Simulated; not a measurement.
Runs of the program on ZrTiN2. It takes space group R-3m (No. 166, trigonal). The conventional cell has a = 3.148 Å, b = 3.148 Å, c = 15.354 Å, α = 90.00°, β = 90.00°, γ = 120.00°. Zr (site symmetry -3m) is surrounded by 6 N at 2.28 Å. Ti (site symmetry -3m) is surrounded by 6 N at 2.17 Å. N (site symmetry 3m) is surrounded by 3 Ti at 2.17 Å and 3 Zr at 2.28 Å. The cell comes from a database or a generator and needn't be the stable form of this composition.

```tsv
level	U	cell	hubbard projectors	double counting	target pressure (GPa)	gap on the mesh (eV)	pressure (GPa)	relaxed volume (Å³/atom)
PBEsol+U	Ti d U = 4 eV, Zr d U = 4 eV	relaxed	ortho-atomic (the default)	fll (the default)	-	none	0.0	10.77
PBEsol	-	relaxed to 10 GPa	-	-	10	none	10.0	-
PBEsol+U	Ti d U = 2 eV, Zr d U = 2 eV	relaxed	ortho-atomic (the default)	fll (the default)	-	none	0.0	10.65
PBEsol	-	relaxed to 2 GPa	-	-	2	none	2.0	-
PBEsol	-	relaxed to 5 GPa	-	-	5	none	5.0	-
PBEsol	-	relaxed	-	-	0	none	0.0	10.55
PBEsol+U	Ti d U = 5 eV, Zr d U = 5 eV	relaxed	ortho-atomic (the default)	fll (the default)	-	none	0.0	(a)
PBEsol	-	relaxed to 30 GPa	-	-	30	none	30.0	-
PBEsol+U	Ti d U = 3 eV, Zr d U = 3 eV	relaxed	ortho-atomic (the default)	fll (the default)	-	none	0.0	10.71
PBEsol+U	Ti d U = 1 eV, Zr d U = 1 eV	relaxed	ortho-atomic (the default)	fll (the default)	-	none	0.0	(b)
PBEsol	-	relaxed to 20 GPa	-	-	20	none	20.0	-
PBEsol	-	relaxed	-	-	-	none	0.0	10.55
```

Alike in all rows: task relaxation of cell and atoms; potentials or basis built-in PAW; no spin polarisation; k mesh 10 × 10 × 10; cutoff (eV) 420; smearing fermi-dirac 0.05 eV.

Task: Fill in the values left out.

Result: (a) 10.84; (b) 10.60.

Caveats: the plane-wave basis is chosen anew once the cell has moved, so the energies of steps on either side of that aren't comparable; the PAW data sets come from PBE, with cores solved anew for the run's functional, which leaves a small shift of forces and pressure; U without spin polarisation on a metal has little footing (some runs).

A k mesh can miss the band edges, and the runs leave out spin-orbit coupling on Zr.

A gap of «none» marks a metal or a gap under the smearing width.

Wall times with 4 atoms in the input: PBEsol cell relaxation (7 runs), 30 to 37 s each; PBEsol+U cell relaxation (5 runs), 42 to 47 s each. They ran on 2 threads of Arm Neoverse V1. Launch command: `dft run input.yaml --threads 2 --pin off --max-ram 5632MiB --backend cpu --events-out ev --progress --plain --runs-dir out`. Each time covers all that its run computed. The hosts were shared, and the program was a development build.
